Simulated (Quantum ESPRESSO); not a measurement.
## TaRu under changes of volume

One of the cells (16.185 Å³/atom); the others are scaled copies at fixed shape and fractional positions:

```
CELL_PARAMETERS angstrom
3.18700 0.00000 0.00000
0.00000 3.18700 0.00000
0.00000 0.00000 3.18700
ATOMIC_POSITIONS crystal
Ta 0.50000 0.50000 0.50000
Ru 0.00000 0.00000 0.00000
```

| Quantity | Value |
| --- | --- |
| Program | Quantum ESPRESSO 7.5 |
| Functional | PBEsol |
| Potentials or basis | GBRV 1.5 PBEsol |
| Cutoff | 762 eV |
| Density cutoff | 6095 eV |
| k mesh | 8 × 8 × 8 |
| Occupations | fermi-dirac, width 0.05 eV |
| Spin | no spin polarisation |

| volume (Å³/atom) | energy over the lowest point (meV/atom) | pressure (GPa) |
| --- | --- | --- |
| 15.214 | 3.86 | 5.0 |
| 15.538 | 0.00 | -1.0 |
| 15.861 | ? | ? |
| 16.185 | 25.09 | -11.0 |
| 16.509 | 51.75 | -15.2 |
| 16.833 | 86.49 | -19.0 |
| 17.156 | 128.44 | -22.4 |

**Question.** What does the run at 15.861 Å³/atom give?

**Answer.** Energy over the lowest point 7.48 meV/atom; pressure -6.2 GPa.

Worked out: A Birch-Murnaghan fit of order 3 (a polynomial in V^(-2/3)) to the other rows has its minimum at 15.48 Å³/atom with B0 = V·E''(V) = 273 GPa and B' = 4.3. It gives 7.47 meV/atom at 15.861 Å³/atom, against the run's 7.48, and -dE/dV = -6.3 GPa, against -6.2.

Energies are extrapolated to zero smearing.

Cost: 7 timed runs behind this (PBEsol single point; inputs of 2 atoms) took 13 to 15 s of wall time each (median 14 s), on 2 MPI ranks of Arm Neoverse V2. Launch command: `OMP_NUM_THREADS=1 mpirun -n 2 pw.x -nk 2 -in pw.in > pw.out`. The hosts were shared with other jobs.
